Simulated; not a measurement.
# Mn3AlC: trial inputs, part 2 of 2

The task: vary one input for Mn3AlC at random, run each variation, and where one fails, undo its changes one group at a time.

DFT PBE, scalar-relativistic, plane waves, PAW for the reference; the trials change it, as their inputs show. The steps go on from the part before.

These settings were drawn at random to show what each does; none of the numbers is a converged property of the crystal.

The input of step 2, to which the differences refer:

```yaml
crystal:
  lattice:
    - [3.96074753, 0.0, 0.0]
    - [0.0, 3.96074753, 0.0]
    - [0.0, 0.0, 3.96074753]
  atoms:
    - { symbol: Mn, position: [0.0, 0.5, 0.5], spin: 4.0 }
    - { symbol: Mn, position: [0.5, 0.5, 0.0], spin: 4.0 }
    - { symbol: Mn, position: [0.5, 0.0, 0.5], spin: 4.0 }
    - { symbol: Al, position: [0.0, 0.0, 0.0] }
    - { symbol: C, position: [0.5, 0.5, 0.5] }
basis:
  ecutwfc: 420
kpoints:
  mp_grid: { grid: [4, 4, 4] }
hamiltonian:
  xc: pbe
scf:
  occupations: { method: gaussian, width: 0.1 }
  lower_state_search: "off"
output:
  forces: true
  stress: true
  eigenvalues: true
  populations: true
magnetization:
  spin_polarized: true
```

## (7) Trial 4

input.yaml reads:

```yaml
crystal:
  lattice:
    - [3.96074753, 0.0, 0.0]
    - [0.0, 3.96074753, 0.0]
    - [0.0, 0.0, 3.96074753]
  atoms:
    - { symbol: Mn, position: [0.0, 0.5, 0.5], spin: 2.07 }
    - { symbol: Mn, position: [0.5, 0.5, 0.0], spin: 2.07 }
    - { symbol: Mn, position: [0.5, 0.0, 0.5], spin: 2.07 }
    - { symbol: Al, position: [0.0, 0.0, 0.0], spin: -0.16 }
    - { symbol: C, position: [0.5, 0.5, 0.5], spin: -0.2 }
basis:
  ecutwfc: "37 Ry"
kpoints:
  mp_grid: { grid: [4, 4, 4] }
hamiltonian:
  xc: pbe
scf:
  occupations: { method: gaussian, width: 0.1 }
  lower_state_search: "off"
output:
  forces: true
  stress: true
  eigenvalues: true
  populations: true
magnetization:
  spin_polarized: true
```

Started as:

```sh
> dft run input.yaml --threads 1 --pin off --max-ram 1331MiB --backend cpu --events-out ev --progress --plain --runs-dir out
```

The program printed:

```text
[... 46 lines left out ...]
SCF 1 converged in 13 iterations: F = -12485.503991 eV  dr2 = 1.45e-8
SCF converged after 13 iterations
Magnetization: 6.0059 μB (29.0030 up, 22.9970 down)
Absolute magnetization: 6.9351 μB (∫|ρ↑−ρ↓|, with the PAW one-centre terms)
Spin contamination: 0.1542 ħ² per cell (⟨S²⟩ above its minimum at these occupations)
Per-site moments (μB) at R_I (Å): [(1.8823263716509648, 0.8169041780625), (1.8823263716509635, 0.8169041780625), (1.882326371650963, 0.8169041780625), (-0.14999292853141064, 1.1552769677752333), (-0.1831801905936976, 0.8169041780625)]
Free energy (F): -12485.503991 eV
Harris-Foulkes:  -12485.503991 eV  (|F-HF|=9.38e-9)
Internal energy: -12485.476782 eV  (E = F + TS)
E sigma→0 (E₀):  -12485.490387 eV
Entropy (-TS):   -0.027210 eV (-5.442 meV/atom)
Fermi energy:    13.630015 eV
--- Per-component energies (eV) ---
  E_band       = -725.832971
  E_kinetic    = 1025.886704
  E_local      = -6825.813257  (includes V_loc(G=0)·N_el)
  E_nonlocal   = 760.480792
  E_hartree    = 2872.713633
  E_xc         = -428.669767
  E_vxc        = -524.961827  (∫ρ·V_xc dr)
  E_paw        = -4466.550030  (= ΣΔE_a)
  E_vpaw       = -906.861057  (= ΣTr[D̂ρ^β])
  E_aug_tail   = -0.000010  (compensation charges beyond the density's cutoff)
  E_ewald      = -5423.524847
  E_smearing   = -0.027210  (= −TS)
  E_closure    = -0.000000  (closes the sum)
  Σ components = -12485.503991   (vs F -12485.503991, Δ=0.00e0)
--- Forces (eV/Å), atoms counted from 1 ---
  atom   1  Mn     0.00000000    -0.00000000     0.00000000
  atom   2  Mn     0.00000000     0.00000000    -0.00000000
  atom   3  Mn     0.00000000    -0.00000000    -0.00000000
  atom   4  Al    -0.00000000     0.00000000     0.00000000
  atom   5  C      0.00000000    -0.00000000    -0.00000000
  max |Σ_I F_I| component: 2.17e-28 eV/Å
--- Stress (GPa, compression-positive) ---
      -15.366204      -0.000000       0.000000
       -0.000000     -15.366204       0.000000
        0.000000       0.000000     -15.366204
  P = ⅓ Tr σ = -15.3662 GPa (-153.662 kbar)
--- Band table (eV; the first three rows and the last of 20) ---
  k-point 0 ↑: bands = ["-66.6756", "-66.6414", "-66.6414", "-35.4887", "-35.4887", "-35.4887", "-35.4095", "-35.4095", "-35.4095", "-35.3251", "-35.3251", "-35.3251", "0.6666", "6.1639", "10.2941", "10.2941", "10.2941", "10.3220", "10.3220", "10.5951", "10.5951", "10.5951", "12.2061", "12.2061", "12.2061", "12.5642", "12.5642", "13.3582", "13.5970", "13.5970", "13.5970", "16.5393", "16.5393", "16.5393", "16.5528", "18.8800"]
  k-point 1 ↑: bands = ["-66.6712", "-66.6458", "-66.6414", "-35.4764", "-35.4764", "-35.4684", "-35.4132", "-35.4132", "-35.4102", "-35.3470", "-35.3336", "-35.3336", "1.0303", "6.3967", "8.9448", "9.8678", "9.8678", "10.2722", "10.4352", "10.6546", "10.6546", "10.7092", "12.0413", "12.2840", "12.3168", "12.3168", "12.5699", "13.1002", "13.5975", "13.9510", "13.9510", "16.1944", "16.9705", "17.0668", "17.0668", "18.9522"]
  k-point 2 ↑: bands = ["-66.6642", "-66.6528", "-66.6413", "-35.4596", "-35.4596", "-35.4345", "-35.4209", "-35.4209", "-35.4110", "-35.3824", "-35.3428", "-35.3428", "1.4886", "6.2678", "8.9344", "9.0979", "9.6041", "9.6041", "10.5965", "10.5965", "10.6133", "11.2802", "11.8394", "11.9218", "12.3571", "12.3571", "12.4824", "12.7527", "13.5981", "14.4035", "14.4035", "16.3866", "16.9473", "17.6886", "17.6886", "19.0871"]
  k-point 9 ↓: bands = ["-64.3268", "-64.3268", "-64.3268", "-33.6314", "-33.3805", "-33.3805", "-33.0359", "-33.0359", "-33.0359", "-32.8962", "-32.8962", "-32.8962", "2.9896", "7.4978", "7.4978", "7.4978", "8.5831", "11.5828", "11.5828", "11.5828", "13.0545", "13.0545", "13.0545", "13.5351", "13.5351", "13.5351", "14.8806", "14.8806", "15.5216", "15.5216", "15.5216", "17.0212", "17.1581", "17.1581", "17.1581", "23.2087"]
--- Löwdin populations: 5 sites ---
  site symbol       q [e]    m [muB]
     0     Mn     14.4087     2.2342
     1     Mn     14.4087     2.2342
     2     Mn     14.4087     2.2342
     3     Al      3.5997    -0.3719
     4      C      4.7854    -0.2924
  spilling = 0.007479 (of n_electrons = 52.000000)
```

It took 11 s on 1 thread of an x86-64 CPU, shared host; peak memory 0.38 GiB.

The run converges in 13 SCF iterations on 10 irreducible k-points: energy 1.49 meV per atom below the reference, pressure -15.37 GPa, no gap on the mesh, cell moment 6.01 μB.

## (8) Trial 5

input.yaml reads:

```yaml
crystal:
  lattice:
    - [3.96074753, 0.0, 0.0]
    - [0.0, 3.96074753, 0.0]
    - [0.0, 0.0, 3.96074753]
  atoms:
    - { symbol: Mn, position: [0.0, 0.5, 0.5], spin: 2.07 }
    - { symbol: Mn, position: [0.5, 0.5, 0.0], spin: 2.07 }
    - { symbol: Mn, position: [0.5, 0.0, 0.5], spin: 2.07 }
    - { symbol: Al, position: [0.0, 0.0, 0.0], spin: -0.16 }
    - { symbol: C, position: [0.5, 0.5, 0.5], spin: -0.2 }
basis:
  ecutwfc: 420
kpoints:
  mp_grid: { grid: [2, 2, 2] }
hamiltonian:
  xc: pbe
  hubbard: { sites: [{ species: Mn, l: d, u_eff: 6.3 }] }
scf:
  occupations: { method: gaussian, width: 0.1 }
  lower_state_search: "off"
  convergence: { dr2_threshold: "1e-11 eV" }
output:
  forces: true
  stress: true
  eigenvalues: true
  populations: true
magnetization:
  spin_polarized: true
```

Started as:

```sh
> dft run input.yaml --threads 1 --pin off --max-ram 1331MiB --backend cpu --events-out ev --progress --plain --runs-dir out
```

The program printed:

```text
Warning: RAYON_NUM_THREADS=1 ignored (pool sized by the plan → 1); use --threads N
Mn: projections on atomic orbitals take those of the free atom [Ne] 3s2 3p6 3d5 4s2, of charge +0.00 (hamiltonian.pseudopotentials.projection_atoms); the dataset's partial waves leave at most 9.0e-7 of an orbital's norm unspanned inside its sphere
Al: projections on atomic orbitals take those of the free atom [Ne] 3s2 3p1, of charge +0.00 (hamiltonian.pseudopotentials.projection_atoms); the dataset's partial waves leave at most 3.3e-8 of an orbital's norm unspanned inside its sphere
C: projections on atomic orbitals take those of the free atom [He] 2s2 2p2, of charge +0.00 (hamiltonian.pseudopotentials.projection_atoms); the dataset's partial waves leave at most 3.7e-9 of an orbital's norm unspanned inside its sphere
Engine: dft, x86_64-unknown-linux-gnu
Pseudopotentials: kind: paw
Pseudopotential: Mn, paw, valence charge 15, recommended cutoff 420 eV (normal), Mn.paw
Pseudopotential: Al, paw, valence charge 3, recommended cutoff 420 eV (normal), Al.paw
Pseudopotential: C, paw, valence charge 4, recommended cutoff 420 eV (normal), C.paw
Functional definition: PBE
  parameter kappa = 0.804
  parameter beta = 0.06672455060314922
  exchange = pbe_x(kappa = kappa, mu = beta*pi^2/3)
  correlation = pbe_c(beta = beta)
Crystal: 5 atoms, lattice volume = 62.134 Å³
Basis set: ecut = 420 eV, 1213 PW (Γ), exchange–correlation on 54×54×54 points (8 copies of the dense FFT grid, shifted against one another)
Bands: 36, of which v1, the nominal top of the filled ones, is band 26 counted from 1 (25 counted from 0)
Symmetry: 48 space group operations
Space group: Pm-3m (ITA 221), of the structure as read, at distance tolerance 4.0e-5 Å
Magnetic group: BNS 221.92 (UNI 1594), of the structure as read, at distance tolerance 4.0e-5 Å
k-points: 4 of 8
Non-local potential: Mn, projectors of the file, l = 0: 3, l = 1: 2, l = 2: 3, l = 3: 1
Non-local potential: Al, projectors of the file, l = 0: 2, l = 1: 2, l = 2: 1
Non-local potential: C, projectors of the file, l = 0: 2, l = 1: 2, l = 2: 1
PAW form: soft (Blöchl's): semilocal exchange-correlation on the pseudo side does not see the compensation charge
PAW one-centre angular grid: Mn, 590 points (default); XC on 64 Gauss nodes
PAW one-centre angular grid: Al, 110 points (default); XC on 64 Gauss nodes
PAW one-centre angular grid: C, 110 points (default); XC on 64 Gauss nodes
Initial density: superposition of atomic densities (chi_scale 0.1, normalization cell, long waves kept (reshape's long-wave potential 0.01 eV rms))
Starting moments: Σ|m| = 6.57 μB on 5 of 5 sites
Initial wavefunctions: pseudopotential atomic-orbital guess
Functional: x = pbe(κ = 0.804, μ = 0.2195149727645171), c = pbe(β = 0.06672455060314922)
SCF iter   1: F=—  HF=-12469.642048 eV  |F-HF|=—  |Δ(HF+E_count)|=         —  Δρ=1.37e-1 (↑1.37e-1 ↓1.13e-1)  dr2=4.12e0  dr2_m=8.49e0  M=10.000 μB ∫|m|=10.663 μB  β_m=0.30  ethr=3.10e-3  ⟨swp⟩=6.0  Hψ=978  notcnv=0
preconditioner: auto → Kerker (q_TF=auto, 2.649 Å⁻¹)  [metal: Δε(μ)=0.052 eV  Ē_g=7.238 eV  σ=0.100 eV  W_gap=0.28  n_scr=18 (ndim 8)  ℏωp=24.9 eV  f_vac=0.000  D(μ)=4.82/eV (n_scr^D=56)]
spin=Collinear: Kerker preconditioning applied to the charge; magnetization (m = ρ↑ − ρ↓) channel mixes plain (no charge-response kernel on spin).
SCF iter   2: F=—  HF=-12471.527061 eV  |F-HF|=—  |Δ(HF+E_count)|=    1.89e0  Δρ=1.05e-1 (↑1.05e-1 ↓9.04e-2)  dr2=2.46e0  dr2_m=5.19e0  M=10.263 μB ∫|m|=11.075 μB  β_m=1.00  ethr=3.10e-3  ⟨swp⟩=2.0  Hψ=408  notcnv=0  defer=19
preconditioner: auto → Resta (q_TF=auto, 2.649 Å⁻¹)  ε∞=11.6  [insulator: Δε(μ)=0.711 eV  Ē_g=7.661 eV  σ=0.100 eV  W_gap=0.58  n_scr=18 (ndim 8)  ℏωp=24.9 eV  f_vac=0.000  D(μ)=5.72/eV (n_scr^D=80)  ε∞_Penn≈11.6]
spin=Collinear: Resta preconditioning applied to the charge; magnetization (m = ρ↑ − ρ↓) channel mixes plain (no charge-response kernel on spin).
SCF iter   3: F=—  HF=-12471.574917 eV  |F-HF|=—  |Δ(HF+E_count)|=   4.79e-2  Δρ=1.66e-2 (↑1.66e-2 ↓1.45e-2)  dr2=3.58e-1  dr2_m=3.28e-2  M=10.251 μB ∫|m|=11.603 μB  β_m=1.00  ethr=3.10e-3  ⟨swp⟩=2.8  Hψ=473  notcnv=0  defer=19
SCF iter   4: F=—  HF=-12472.848983 eV  |F-HF|=—  |Δ(HF+E_count)|=    1.27e0  Δρ=1.83e-2 (↑1.83e-2 ↓1.22e-2)  dr2=2.42e-1  dr2_m=1.11e-1  M=10.750 μB ∫|m|=12.151 μB  β_m=1.00  ethr=6.88e-4  ⟨swp⟩=2.8  Hψ=540  notcnv=0  defer=16
SCF iter   5: F=—  HF=-12473.441131 eV  |F-HF|=—  |Δ(HF+E_count)|=   5.92e-1  Δρ=4.76e-3 (↑4.41e-3 ↓4.76e-3)  dr2=6.75e-3  dr2_m=1.01e-2  M=10.815 μB ∫|m|=12.345 μB  β_m=1.00  ethr=4.65e-4  ⟨swp⟩=2.2  Hψ=412  notcnv=0  defer=16
SCF iter   6: F=—  HF=-12473.920350 eV  |F-HF|=—  |Δ(HF+E_count)|=   4.79e-1  Δρ=8.25e-3 (↑7.47e-3 ↓8.25e-3)  dr2=2.58e-2  dr2_m=3.04e-2  M=11.108 μB ∫|m|=12.574 μB  β_m=0.30  ethr=1.30e-5  ⟨swp⟩=2.0  Hψ=568  notcnv=0  defer=16
SCF iter   7: F=—  HF=-12474.255923 eV  |F-HF|=—  |Δ(HF+E_count)|=   3.36e-1  Δρ=1.44e-2 (↑1.33e-2 ↓1.44e-2)  dr2=9.67e-2  dr2_m=9.21e-2  M=11.455 μB ∫|m|=12.783 μB  β_m=0.30  ethr=1.30e-5  ⟨swp⟩=2.1  Hψ=524  notcnv=0  defer=16
SCF iter   8: F=—  HF=-12474.507263 eV  |F-HF|=—  |Δ(HF+E_count)|=   2.51e-1  Δρ=1.44e-2 (↑1.42e-2 ↓1.44e-2)  dr2=2.65e-1  dr2_m=7.44e-2  M=11.512 μB ∫|m|=12.866 μB  β_m=0.30  ethr=1.30e-5  ⟨swp⟩=2.0  Hψ=474  notcnv=0  defer=16
SCF iter   9: F=—  HF=-12474.635624 eV  |F-HF|=—  |Δ(HF+E_count)|=   1.28e-1  Δρ=1.61e-2 (↑1.34e-2 ↓1.61e-2)  dr2=2.91e-1  dr2_m=7.21e-2  M=11.669 μB ∫|m|=12.975 μB  β_m=0.30  ethr=1.30e-5  ⟨swp⟩=2.2  Hψ=464  notcnv=0  defer=20
SCF iter  10: F=—  HF=-12474.702936 eV  |F-HF|=—  |Δ(HF+E_count)|=   6.73e-2  Δρ=1.43e-2 (↑1.24e-2 ↓1.43e-2)  dr2=2.60e-1  dr2_m=5.65e-2  M=11.746 μB ∫|m|=13.039 μB  β_m=0.30  ethr=1.30e-5  ⟨swp⟩=2.0  Hψ=422  notcnv=0  defer=23
[... 4 lines left out ...]
spin-set hold released at iteration 13 (site moments contracting): the magnetisation degrees of freedom join the quasi-Newton model from the next iteration; the mixer history was flushed
SCF iter  14: F=—  HF=-12474.742921 eV  |F-HF|=—  |Δ(HF+E_count)|=   9.31e-3  Δρ=4.78e-3 (↑4.54e-3 ↓4.78e-3)  dr2=3.03e-2  dr2_m=7.52e-3  M=11.750 μB ∫|m|=13.097 μB  β_m=0.57  ethr=1.30e-5  ⟨swp⟩=2.2  Hψ=399  notcnv=0  defer=23
SCF iter  15: F=—  HF=-12474.744294 eV  |F-HF|=—  |Δ(HF+E_count)|=   1.37e-3  Δρ=1.24e-3 (↑6.70e-4 ↓1.24e-3)  dr2=6.51e-4  dr2_m=3.63e-4  M=11.750 μB ∫|m|=13.122 μB  β_m=0.63  ethr=1.30e-5  ⟨swp⟩=2.2  Hψ=495  notcnv=0  defer=21
SCF iter  16: F=—  HF=-12474.744864 eV  |F-HF|=—  |Δ(HF+E_count)|=   5.70e-4  Δρ=6.45e-4 (↑6.45e-4 ↓3.04e-4)  dr2=1.78e-4  dr2_m=7.18e-5  M=11.750 μB ∫|m|=13.130 μB  β_m=0.66  ethr=1.25e-6  ⟨swp⟩=2.5  Hψ=457  notcnv=0  defer=20
SCF iter  17: F=—  HF=-12474.744914 eV  |F-HF|=—  |Δ(HF+E_count)|=   5.07e-5  Δρ=1.15e-4 (↑6.90e-5 ↓1.15e-4)  dr2=8.71e-6  dr2_m=2.89e-6  M=11.750 μB ∫|m|=13.134 μB  β_m=0.83  ethr=3.43e-7  ⟨swp⟩=2.1  Hψ=398  notcnv=0  defer=20
SCF iter  18: F=—  HF=-12474.744909 eV  |F-HF|=—  |Δ(HF+E_count)|=   5.68e-6  Δρ=2.62e-5 (↑2.41e-5 ↓2.62e-5)  dr2=4.49e-7  dr2_m=2.30e-7  M=11.750 μB ∫|m|=13.134 μB  β_m=0.91  ethr=1.68e-8  ⟨swp⟩=2.2  Hψ=415  notcnv=0  defer=20
SCF iter  19: F=—  HF=-12474.744916 eV  |F-HF|=—  |Δ(HF+E_count)|=   7.55e-6  Δρ=6.81e-6 (↑6.81e-6 ↓4.70e-6)  dr2=2.43e-8  dr2_m=9.72e-9  M=11.750 μB ∫|m|=13.134 μB  β_m=0.96  ethr=8.64e-10  ⟨swp⟩=2.1  Hψ=400  notcnv=0  defer=20
SCF iter  20: F=—  HF=-12474.744916 eV  |F-HF|=—  |Δ(HF+E_count)|=   2.82e-8  Δρ=2.01e-6 (↑2.01e-6 ↓1.81e-6)  dr2=6.94e-9  dr2_m=2.23e-10  M=11.750 μB ∫|m|=13.134 μB  β_m=0.98  ethr=4.67e-11  ⟨swp⟩=2.2  Hψ=481  notcnv=0  defer=20
SCF iter  21: F=—  HF=-12474.744916 eV  |F-HF|=—  |Δ(HF+E_count)|=  4.18e-10  Δρ=2.28e-7 (↑1.50e-7 ↓2.28e-7)  dr2=1.01e-10  dr2_m=4.80e-12  M=11.750 μB ∫|m|=13.134 μB  β_m=0.98  ethr=1.33e-11  ⟨swp⟩=2.1  Hψ=389  notcnv=0  defer=20
SCF iter  22: F=—  HF=-12474.744916 eV  |F-HF|=—  |Δ(HF+E_count)|=  1.27e-11  Δρ=1.03e-7 (↑1.03e-7 ↓9.92e-8)  dr2=2.01e-11  dr2_m=3.20e-13  M=11.750 μB ∫|m|=13.134 μB  β_m=0.99  ethr=1.00e-12  ⟨swp⟩=1.6  Hψ=293  notcnv=0  defer=20
SCF iter  23: F=-12474.744916 eV  HF=-12474.744916 eV  |F-HF|=0.00e0  |Δ(HF+E_count)|=  3.64e-12  Δρ=2.03e-8 (↑1.83e-8 ↓2.03e-8)  dr2=9.34e-13  dr2_m=9.17e-15  M=11.750 μB ∫|m|=13.134 μB  ethr=1.00e-12  ⟨swp⟩=7.9  Hψ=1238  notcnv=0
SCF 1 converged in 23 iterations: F = -12474.744916 eV  dr2 = 9.34e-13
SCF converged after 23 iterations
Magnetization: 11.7500 μB (31.8750 up, 20.1250 down)
Absolute magnetization: 13.1345 μB (∫|ρ↑−ρ↓|, with the PAW one-centre terms)
Spin contamination: 0.6237 ħ² per cell (⟨S²⟩ above its minimum at these occupations)
Per-site moments (μB) at R_I (Å): [(3.5215902747605994, 0.8169041780625), (3.5215902747606016, 0.8169041780625), (3.5215902747606016, 0.8169041780625), (-0.3492585852431317, 1.1552769677752333), (-0.17243703309252525, 0.8169041780625)]
Free energy (F): -12474.744916 eV
Harris-Foulkes:  -12474.744916 eV  (|F-HF|=0.00e0)
Internal energy: -12474.735271 eV  (E = F + TS)
E sigma→0 (E₀):  -12474.740094 eV
Entropy (-TS):   -0.009645 eV (-1.929 meV/atom)
Fermi energy:    15.112670 eV
--- Per-component energies (eV) ---
  E_band       = -750.437189
  E_kinetic    = 1025.062987
  E_local      = -6843.622215  (includes V_loc(G=0)·N_el)
  E_nonlocal   = 783.049817
  E_hartree    = 2882.945234
  E_xc         = -428.894200
  E_vxc        = -525.068833  (∫ρ·V_xc dr)
  E_hubbard    = 6.923217  (on-site DFT+U / exact-exchange correction)
  E_vhub       = -37.849220  (the Hubbard potential's part of the band-sum identity)
  E_paw        = -4476.675242  (= ΣΔE_a)
  E_vpaw       = -917.900123  (= ΣTr[D̂ρ^β])
  E_aug_tail   = -0.000023  (compensation charges beyond the density's cutoff)
  E_ewald      = -5423.524847
  E_smearing   = -0.009645  (= −TS)
  E_closure    = 0.000000  (closes the sum)
  Σ components = -12474.744916   (vs F -12474.744916, Δ=0.00e0)
--- Forces (eV/Å), atoms counted from 1 ---
  atom   1  Mn     0.00000000     0.00000000     0.00000000
  atom   2  Mn    -0.00000000     0.00000000     0.00000000
  atom   3  Mn    -0.00000000     0.00000000     0.00000000
  atom   4  Al    -0.00000000    -0.00000000     0.00000000
  atom   5  C      0.00000000     0.00000000     0.00000000
  max |Σ_I F_I| component: 4.43e-27 eV/Å
--- Stress (GPa, compression-positive) ---
       32.521280       0.000000       0.000000
        0.000000      32.521280       0.000000
        0.000000       0.000000      32.521280
  P = ⅓ Tr σ = 32.5213 GPa (325.213 kbar)
--- Band table (eV; the first three rows and the last of 8) ---
  k-point 0 ↑: bands = ["-67.3005", "-67.2706", "-67.2706", "-36.1218", "-36.1218", "-36.1218", "-36.0391", "-36.0391", "-36.0391", "-35.9632", "-35.9632", "-35.9632", "0.7409", "5.3484", "6.6233", "6.6233", "6.6233", "6.9018", "6.9018", "8.6768", "8.6768", "8.6768", "9.5557", "9.7202", "9.7202", "9.7202", "9.8432", "9.8432", "11.0078", "11.0078", "11.0078", "15.5820", "17.0097", "17.0097", "17.0097", "18.3162"]
  k-point 1 ↑: bands = ["-67.2896", "-67.2778", "-67.2672", "-36.0941", "-36.0941", "-36.0637", "-36.0525", "-36.0525", "-36.0427", "-36.0255", "-35.9812", "-35.9812", "1.6409", "6.3609", "6.8307", "6.8687", "7.3490", "7.3490", "7.3805", "7.3805", "7.5629", "7.6699", "8.3929", "8.7375", "8.7375", "8.9230", "9.0155", "9.7212", "9.8869", "13.4045", "13.4045", "16.0139", "16.1782", "17.3557", "17.3557", "18.6908"]
  k-point 2 ↑: bands = ["-67.2801", "-67.2801", "-67.2773", "-36.1152", "-36.0978", "-36.0529", "-36.0529", "-36.0525", "-36.0525", "-36.0261", "-35.9889", "-35.9510", "2.6703", "6.0160", "6.0160", "6.5749", "6.9121", "7.4998", "7.8148", "7.8148", "7.8735", "7.8735", "8.4793", "8.4810", "8.4810", "8.8196", "9.0799", "10.1155", "10.8574", "11.3351", "11.3351", "14.8315", "17.8884", "18.4421", "18.4421", "19.5131"]
  k-point 3 ↓: bands = ["-62.8841", "-62.8841", "-62.8841", "-31.9853", "-31.7869", "-31.7869", "-31.7869", "-31.7183", "-31.7183", "-31.6415", "-31.6415", "-31.6415", "3.9844", "9.0460", "9.0460", "9.0460", "9.3622", "11.6303", "11.6303", "11.6303", "15.4687", "15.4687", "15.4687", "17.3895", "17.3895", "17.3895", "17.6236", "17.6236", "19.0253", "19.5584", "19.5584", "19.5584", "20.1997", "20.1997", "20.1997", "24.6112"]
Occupation matrices written to <dir>
--- Löwdin populations: 5 sites ---
  site symbol       q [e]    m [muB]
     0     Mn     14.0524     4.1939
     1     Mn     14.0524     4.1939
     2     Mn     14.0524     4.1939
     3     Al      4.0986    -0.7341
     4      C      5.3898    -0.1681
  spilling = 0.006816 (of n_electrons = 52.000000)
```

It took 10 s on 1 thread of an x86-64 CPU, shared host; peak memory 0.34 GiB.

The run converges in 23 SCF iterations on 4 irreducible k-points: pressure 32.52 GPa, no gap on the mesh, cell moment 11.75 μB. It warns that the count of filled bands differs between k-points. Under a U the state reached may not be the lowest.

## (9) Results

What follows sums up all 2 parts.

```
trial                                                keys drawn  first outcome        set back  last run, energy against the reference (per atom)  its CPU time
    1                 the k-points, the spin settings, the task      converged            none                                           23.1 meV          20 s
    2                        the occupations, the spin settings      converged            none                                            141 meV           3 s
    3  the structure, the dispersion correction, the SCF limits        refused  the SCF limits                                                n/a          10 s
    4                                   the wavefunction cutoff      converged            none                                          -1.49 meV          10 s
    5            the Hubbard term, the SCF limits, the k-points      converged            none                                                n/a         9.1 s
```

Of the 5 drawn inputs in this table 4 converged at once. Energies (at zero smearing) are compared only where functional, U, dispersion, potentials, charge, fields and number of atoms are the reference's. Settings here are deliberately varied, not converged.
